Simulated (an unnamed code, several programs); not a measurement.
CaCd2As2 (started from an entry of an open crystallographic database), relaxed with r2SCAN in the unnamed code (plane waves, PAW): the symmetry is P-3m1 (No. 164, trigonal); conventional cell a = 4.409 Å, c = 7.192 Å, 24.21 Å³ an atom. Ca has 6 As at 3.06 Å; Cd has 4 As at 2.71–2.85 Å; As has 4 Cd at 2.71–2.85 Å and 3 Ca at 3.06 Å. The cell was then scaled with its shape and fractional coordinates held, which makes it stiffer than a relaxed compression. No spin polarisation and no zero-point or thermal motion.

```tsv
V (Å³/atom)	E (meV/atom)
22.761	18.39
23.487	4.35
24.214	0.00
25.667	14.77
```

(1) Pass a cubic E = c₀ + c₁u + c₂u² + c₃u³, with u = V − 24.032 Å³, through these points.

(2) Where is the minimum, and what bulk modulus follows?

(3) Predict the energy and the pressure at the withheld volume, 24.940 Å³.

Results:

(1) c₀ = 0.25, c₁ = -2.869, c₂ = 8.188, c₃ = -0.6139 (meV and Å³).

(2) dE/du = 0 at u = +0.179, so V₀ = 24.21 Å³. B = V₀ d²E/dV² = 24.21 × (2c₂ + 6c₃u) = 24.21 × 15.718 = 381 meV/Å³, and 1 meV/Å³ is 0.16022 GPa: 61 GPa. A third-order Birch-Murnaghan fit to all five points gives 24.21 Å³ and 60 GPa.

(3) With u = +0.908: E ≈ 3.94 meV and P = −dE/dV ≈ -1.68 GPa. The run gives 3.89 meV and, from its stress, -1.67 GPa.

Run times: 5 of the runs behind this (r2SCAN single point; inputs of 5 atoms) took 9.1 to 11 s of wall time each (median 9.4 s), on 2 threads of Arm Neoverse V2. Launch command: `dft run input.yaml --threads 2 --pin off --max-ram 3686MiB --backend cpu --events-out ev --progress --plain --runs-dir out`. The hosts were shared, so the times are rough. The unnamed code was a development build.
